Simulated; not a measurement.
# Ti3GeC2: response properties

The task, for Ti3GeC2: compute the phonons at Γ and, if it has a gap, its response to an electric field and compute the elastic constants.

Program: an electronic-structure code. Level of theory: DFT PBE, scalar-relativistic, plane waves, PAW. These are calculated values, not measurements.

1 further run of the same task is left out (set aside as unsound or not needed).

**What was measured.**

From a printed reference work, monograph, original work of 2012, for a bulk crystal of Ti3GeC2: Raman line 627 cm⁻¹.

How close the calculation comes is told below.

## (1) Starting point

Symmetry: P6_3/mmc, No. 194, hexagonal system. Conventional cell: a = 3.098 Å, b = 3.098 Å, c = 17.874 Å, α = 90.00°, β = 90.00°, γ = 120.00°. Around Ti (site symmetry 3m) lie 3 C at 2.09 Å. Ti (site symmetry -3m) has 6 C at 2.20 Å as nearest neighbours. Ge (site symmetry -6m2) has 6 Ti at 2.76 Å and 6 Ge at 3.10 Å as nearest neighbours. Around C (site symmetry 3m) lie 6 Ti at 2.09 to 2.20 Å.

As a file:

```
CELL_PARAMETERS angstrom
3.09834 0.00000 0.00000
-1.54917 2.68324 0.00000
0.00000 0.00000 17.87411
ATOMIC_POSITIONS crystal
Ti 0.66667 0.33333 0.86743
Ti 0.33333 0.66667 0.13257
Ti 0.33333 0.66667 0.36743
Ti 0.66667 0.33333 0.63257
Ti 0.00000 0.00000 0.00000
Ti 0.00000 0.00000 0.50000
Ge 0.00000 0.00000 0.75000
Ge 0.00000 0.00000 0.25000
C 0.66667 0.33333 0.42833
C 0.33333 0.66667 0.57167
C 0.33333 0.66667 0.92833
C 0.66667 0.33333 0.07167
```

It goes back to an entry of the Materials Project, which need not be the stable form.

This cell was relaxed beforehand with the same method: volume 12.38 Å³/atom, gap on the mesh none (metal).

## (2) Zone-centre modes

Input file input.yaml:

```yaml
crystal:
  lattice:
    - [3.0983432478, 0.0, 0.0]
    - [-1.5491716239, 2.6832439623, 0.0]
    - [0.0, 0.0, 17.8741112294]
  atoms:
    - { symbol: Ti, position: [0.6666666667, 0.3333333333, 0.8674258737] }
    - { symbol: Ti, position: [0.3333333333, 0.6666666667, 0.1325741263] }
    - { symbol: Ti, position: [0.3333333333, 0.6666666667, 0.3674258737] }
    - { symbol: Ti, position: [0.6666666667, 0.3333333333, 0.6325741263] }
    - { symbol: Ti, position: [0.0, 0.0, 0.0] }
    - { symbol: Ti, position: [0.0, 0.0, 0.5] }
    - { symbol: Ge, position: [0.0, 0.0, 0.75] }
    - { symbol: Ge, position: [0.0, 0.0, 0.25] }
    - { symbol: C, position: [0.6666666667, 0.3333333333, 0.42833073] }
    - { symbol: C, position: [0.3333333333, 0.6666666667, 0.57166927] }
    - { symbol: C, position: [0.3333333333, 0.6666666667, 0.92833073] }
    - { symbol: C, position: [0.6666666667, 0.3333333333, 0.07166927] }
basis:
  ecutwfc: 420
kpoints:
  mp_grid: { grid: [6, 6, 1] }
hamiltonian:
  xc: pbe
scf:
  occupations: { method: fermi_dirac, width: 0.15 }
output:
  eigenvalues: true
phonons:
  method: dfpt
  eigenvectors: true
```

Started as:

```sh
$ dft run input.yaml --threads 1 --pin off --max-ram 2560MiB --backend cpu --events-out ev --progress --plain --runs-dir out
```

The log of the run:

```text
Warning: RAYON_NUM_THREADS=1 ignored (pool sized by the plan → 1); use --threads N
band count auto-derived: 72 (N_el = 116.0; filled up to band 58; 70 by the electrons, moments and atoms)
Engine: dft, x86_64-unknown-linux-gnu
Pseudopotentials: kind: paw
Pseudopotential: Ti, paw, valence charge 12, recommended cutoff 420 eV (normal), Ti.paw
Pseudopotential: Ge, paw, valence charge 14, recommended cutoff 420 eV (normal), Ge.paw
Pseudopotential: C, paw, valence charge 4, recommended cutoff 420 eV (normal), C.paw
Functional definition: PBE
  parameter kappa = 0.804
  parameter beta = 0.06672455060314922
  exchange = pbe_x(kappa = kappa, mu = beta*pi^2/3)
  correlation = pbe_c(beta = beta)
Crystal: 12 atoms, lattice volume = 148.598 Å³
Basis set: ecut = 420 eV, 2879 PW (Γ), exchange–correlation on 48×48×240 points (8 copies of the dense FFT grid, shifted against one another)
Bands: 72, of which v1, the nominal top of the filled ones, is band 58 counted from 1 (57 counted from 0)
Symmetry: 24 space group operations
k-points: 13 of 36 (irreducible under 2 space group operations, time reversal used)
Non-local potential: Ti, projectors of the file, l = 0: 3, l = 1: 2, l = 2: 3, l = 3: 1
Non-local potential: Ge, projectors of the file, l = 0: 2, l = 1: 2, l = 2: 3, l = 3: 1
Non-local potential: C, projectors of the file, l = 0: 2, l = 1: 2, l = 2: 1
PAW form: soft (Blöchl's): semilocal exchange-correlation on the pseudo side does not see the compensation charge
PAW one-centre angular grid: Ti, 590 points (default); XC on 64 Gauss nodes
PAW one-centre angular grid: Ge, 590 points (default); XC on 64 Gauss nodes
PAW one-centre angular grid: C, 110 points (default); XC on 64 Gauss nodes
Initial density: superposition of atomic densities (neutral atoms: chi_scale 0, normalization atom), corrected by the library's trained network
Initial wavefunctions: pseudopotential atomic-orbital guess
Functional: x = pbe(κ = 0.804, μ = 0.2195149727645171), c = pbe(β = 0.06672455060314922)
SCF iter   1: F=—  HF=-24602.131862 eV  |F-HF|=—  |Δ(HF+E_count)|=         —  Δρ=3.59e-3  dr2=1.20e-1  ethr=1.77e-3  ⟨swp⟩=4.2  Hψ=3425  notcnv=0
preconditioner: auto → Kerker (q_TF=auto, 2.618 Å⁻¹)  [metal: Δε(μ)=0.235 eV  Ē_g=12.154 eV  σ=0.150 eV  W_gap=0.37  n_scr=56 (ndim 8)  ℏωp=25.1 eV  f_vac=0.000  D(μ)=4.00/eV (n_scr^D=12)]
SCF iter   2: F=—  HF=-24602.123310 eV  |F-HF|=—  |Δ(HF+E_count)|=   8.55e-3  Δρ=1.89e-3  dr2=5.42e-2  ethr=1.03e-4  ⟨swp⟩=1.0  Hψ=1079  notcnv=0
SCF iter   3: F=—  HF=-24602.118271 eV  |F-HF|=—  |Δ(HF+E_count)|=   5.04e-3  Δρ=9.65e-4  dr2=5.69e-3  ethr=4.67e-5  ⟨swp⟩=1.8  Hψ=1014  notcnv=0
SCF iter   4: F=—  HF=-24602.117557 eV  |F-HF|=—  |Δ(HF+E_count)|=   7.14e-4  Δρ=2.66e-4  dr2=2.71e-4  ethr=4.90e-6  ⟨swp⟩=2.2  Hψ=1197  notcnv=0
SCF iter   5: F=—  HF=-24602.117526 eV  |F-HF|=—  |Δ(HF+E_count)|=   3.18e-5  Δρ=9.34e-5  dr2=1.85e-5  ethr=2.34e-7  ⟨swp⟩=2.0  Hψ=1383  notcnv=0
SCF iter   6: F=—  HF=-24602.117514 eV  |F-HF|=—  |Δ(HF+E_count)|=   1.14e-5  Δρ=4.26e-5  dr2=2.79e-6  ethr=1.60e-8  ⟨swp⟩=2.0  Hψ=1385  notcnv=0
SCF iter   7: F=—  HF=-24602.117559 eV  |F-HF|=—  |Δ(HF+E_count)|=   4.48e-5  Δρ=1.27e-5  dr2=3.59e-7  ethr=2.41e-9  ⟨swp⟩=2.0  Hψ=1356  notcnv=0
SCF iter   8: F=—  HF=-24602.117559 eV  |F-HF|=—  |Δ(HF+E_count)|=   3.81e-8  Δρ=2.82e-6  dr2=1.96e-8  ethr=3.09e-10  ⟨swp⟩=2.0  Hψ=1391  notcnv=0
SCF iter   9: F=—  HF=-24602.117559 eV  |F-HF|=—  |Δ(HF+E_count)|=   1.81e-9  Δρ=6.74e-7  dr2=7.99e-10  ethr=1.69e-11  ⟨swp⟩=2.0  Hψ=1204  notcnv=0
SCF iter  10: F=—  HF=-24602.117559 eV  |F-HF|=—  |Δ(HF+E_count)|=  9.46e-11  Δρ=1.86e-7  dr2=5.57e-11  ethr=1.00e-12  ⟨swp⟩=2.5  Hψ=1384  notcnv=0
SCF iter  11: F=-24602.117559 eV  HF=-24602.117559 eV  |F-HF|=1.46e-11  |Δ(HF+E_count)|=  7.28e-12  Δρ=6.41e-8  dr2=7.55e-12  ethr=1.00e-12  ⟨swp⟩=5.2  Hψ=3673  notcnv=0
SCF 1 converged in 11 iterations: F = -24602.117559 eV  dr2 = 7.55e-12
DFPT response loops at Γ: preconditioner auto → Kerker (q_TF=auto, 2.618 Å⁻¹) (partly filled bands, converged f_vac=0.000); β = 1.00, the filter's whole step (`scf.mixing.beta` (0.50) is not read by the response loops under this deck's `scf.mixing.preconditioner`; to damp them name `kerker` or `kerker_dos`, under which they read `scf.mixing.beta`, and type it under 1.00, their step now; both keys bind the ground state too); Broyden in place of MSR1
SCF converged after 11 iterations
Free energy (F): -24602.117559 eV
Harris-Foulkes:  -24602.117559 eV  (|F-HF|=1.46e-11)
Internal energy: -24601.821441 eV  (E = F + TS)
E sigma→0 (E₀):  -24601.969500 eV
Entropy (-TS):   -0.296118 eV (-24.677 meV/atom)
Fermi energy:    14.168880 eV
--- Per-component energies (eV) ---
  E_band       = -928.571465
  E_kinetic    = 2221.702754
  E_local      = -8871.191150  (includes V_loc(G=0)·N_el)
  E_nonlocal   = 979.437071
  E_hartree    = 3760.717543
  E_xc         = -938.747269
  E_vxc        = -1113.573435  (∫ρ·V_xc dr)
  E_paw        = -10714.897399  (= ΣΔE_a)
  E_vpaw       = -1666.383382  (= ΣTr[D̂ρ^β])
  E_aug_tail   = 0.001688  (compensation charges beyond the density's cutoff)
  E_ewald      = -11038.844679
  E_smearing   = -0.296118  (= −TS)
  E_closure    = 0.000000  (closes the sum)
  Σ components = -24602.117559   (vs F -24602.117559, Δ=0.00e0)
--- Band table (eV; the first three rows and the last of 13) ---
  k-point 0: bands = ["-42.6169", "-42.6167", "-42.6010", "-42.6008", "-42.5148", "-42.5147", "-19.1304", "-19.1259", "-18.9544", "-18.9464", "-18.7254", "-18.7254", "-18.7253", "-18.7253", "-18.7179", "-18.7179", "-18.7177", "-18.7177", "-18.6871", "-18.6836", "-18.6247", "-18.6247", "-18.6247", "-18.6247", "-10.2227", "-10.2227", "-10.2227", "-10.2227", "-10.0983", "-10.0983", "-10.0983", "-10.0983", "-10.0977", "-10.0977", "1.9924", "2.2332", "2.6710", "3.4370", "3.6605", "4.3214", "8.2241", "8.9208", "9.9911", "11.2760", "11.2760", "11.2921", "11.2921", "11.4819", "11.6801", "12.4556", "12.4556", "12.5009", "12.5009", "12.8116", "14.6239", "14.6572", "14.6572", "14.6787", "14.6787", "14.7903", "15.5397", "15.5397", "15.6378", "15.6378", "15.6795", "15.6795", "15.7075", "15.7075", "16.6643", "16.6643", "16.7140", "16.7140"]
  k-point 1: bands = ["-42.6034", "-42.6032", "-42.5905", "-42.5903", "-42.5074", "-42.5073", "-19.0982", "-19.0946", "-18.9573", "-18.9509", "-18.8179", "-18.8161", "-18.8055", "-18.8047", "-18.7516", "-18.7516", "-18.7369", "-18.7368", "-18.6900", "-18.6893", "-18.6787", "-18.6769", "-18.6364", "-18.6364", "-10.2255", "-10.2255", "-10.2063", "-10.2063", "-10.1063", "-10.1063", "-10.1002", "-10.1002", "-10.0874", "-10.0874", "2.4960", "2.6752", "3.1755", "3.8607", "3.8698", "4.4460", "8.8159", "9.3988", "9.7837", "10.7283", "10.9155", "11.4254", "11.4378", "11.5073", "11.5602", "11.7821", "12.3133", "12.3670", "12.3953", "12.7085", "13.8690", "13.9875", "14.2458", "14.3969", "14.8842", "14.9988", "15.0115", "15.1691", "15.3183", "15.5582", "15.6481", "15.8247", "15.9205", "16.0002", "16.6900", "16.7529", "16.8302", "16.8432"]
  k-point 2: bands = ["-42.5755", "-42.5754", "-42.5695", "-42.5693", "-42.4933", "-42.4933", "-19.0641", "-19.0633", "-19.0199", "-19.0170", "-18.9687", "-18.9676", "-18.9191", "-18.9147", "-18.8016", "-18.8015", "-18.7834", "-18.7812", "-18.7749", "-18.7748", "-18.6977", "-18.6967", "-18.6619", "-18.6619", "-10.2330", "-10.2330", "-10.1734", "-10.1734", "-10.1223", "-10.1223", "-10.1041", "-10.1041", "-10.0655", "-10.0655", "3.6150", "3.6553", "4.1230", "4.2065", "5.1516", "5.2149", "9.3200", "9.5940", "9.9836", "10.3627", "10.4050", "10.8118", "11.4001", "11.4264", "11.4332", "11.4497", "11.8346", "12.0305", "12.0409", "12.2767", "12.3050", "12.3173", "12.9945", "12.9982", "15.2466", "15.3388", "15.5989", "15.6246", "15.6589", "15.9022", "16.1023", "16.1682", "16.1845", "16.4043", "16.5057", "16.6554", "16.7173", "16.9823"]
  k-point 12: bands = ["-42.5611", "-42.5609", "-42.5590", "-42.5588", "-42.4867", "-42.4867", "-19.0752", "-19.0743", "-19.0320", "-19.0307", "-19.0058", "-19.0045", "-18.9239", "-18.9207", "-18.8550", "-18.8543", "-18.8486", "-18.8483", "-18.7912", "-18.7892", "-18.7199", "-18.7196", "-18.6981", "-18.6976", "-10.2217", "-10.2217", "-10.1706", "-10.1706", "-10.1261", "-10.1261", "-10.1101", "-10.1101", "-10.0564", "-10.0564", "4.1508", "4.1573", "4.4083", "4.4183", "6.3956", "6.4072", "9.2551", "9.2651", "10.0836", "10.1562", "10.5157", "10.7278", "11.0473", "11.1065", "11.1139", "11.1836", "11.3620", "11.4630", "11.4795", "11.6881", "12.0850", "12.2879", "12.9623", "13.4985", "13.7054", "14.7947", "14.9141", "15.4743", "15.5615", "15.8595", "16.3009", "16.5894", "16.6108", "16.7148", "16.9016", "16.9612", "17.2112", "17.2435"]
--- Phonons (Γ-DFPT): 8 representative perturbations + reference, on 13 of 36 k-points (Σ response iterations 34) ---
  k mesh reduced under 2 symmetry operations, with k and −k counted as one. Each operation leaves every solved perturbation unchanged. A smaller set is not used because it would not reduce the number of displacements times k-points to solve
  ASR residual: 2.203e-3 → 0.000e0 eV/Å²; symmetrization residual: 2.254e-5 eV/Å²
  ASR residual per site (eV/Å²): 2.20e-3 2.20e-3 2.20e-3 2.20e-3 1.28e-3 1.28e-3 3.11e-5 3.11e-5 9.58e-5 9.58e-5 9.58e-5 9.58e-5
  Γ frequencies (cm⁻¹): 0.00 0.00 0.00 81.68 81.68 87.09 87.09 120.32 120.32 124.96 151.00 179.10 179.10 187.95 187.95 230.74 263.67 267.31 267.31 269.07 269.07 294.62 389.68 399.40 552.44 553.78 600.78 600.78 601.86 601.86 602.26 602.26 607.61 607.61 646.61 650.76
  non-analytic LO–TO correction: not included (Born effective charges unavailable; polar crystals: no LO–TO splitting at Γ)
```

It took 3.5 min on 1 thread of AMD EPYC 7R43 (Zen 3), shared host; peak memory 0.97 GiB.

Optical levels at the zone centre, without the three acoustic modes (i: imaginary):

```tsv
cm⁻¹	THz	modes
82	2.45	2
87	2.61	2
120	3.61	2
125	3.75	1
151	4.53	1
179	5.37	2
188	5.63	2
231	6.92	1
264	7.90	1
267	8.01	2
269	8.07	2
295	8.83	1
390	11.68	1
399	11.97	1
552	16.56	1
554	16.60	1
601	18.01	2
602	18.04	2
602	18.06	2
608	18.22	2
647	19.38	1
651	19.51	1
```

Displacements in the lowest optical mode (82 cm⁻¹), eigenvector over the root of the mass, scaled so that the longest move is 1. It is one member of a degenerate level, so its direction within the level is arbitrary.

```tsv
atom	x	y	z
Ti1	0.00	0.87	0.00
Ti2	0.00	0.87	0.00
Ti3	0.00	-0.87	0.00
Ti4	0.00	-0.87	0.00
Ti5	0.00	1.00	0.00
Ti6	0.00	-1.00	0.00
Ge7	0.00	0.00	0.00
Ge8	0.00	0.00	0.00
C9	0.00	-0.90	0.00
C10	0.00	-0.90	0.00
C11	0.00	0.90	0.00
C12	0.00	0.90	0.00
```

Displacements in the highest mode (651 cm⁻¹), eigenvector over the root of the mass, scaled so that the longest move is 1.

```tsv
atom	x	y	z
Ti1	0.00	0.00	0.12
Ti2	0.00	0.00	-0.12
Ti3	0.00	0.00	0.12
Ti4	0.00	0.00	-0.12
Ti5	0.00	0.00	0.00
Ti6	0.00	0.00	0.00
Ge7	0.00	0.00	0.00
Ge8	0.00	0.00	0.00
C9	0.00	0.00	-1.00
C10	0.00	0.00	1.00
C11	0.00	0.00	-1.00
C12	0.00	0.00	1.00
```

(Continued in part 2 of 2.)
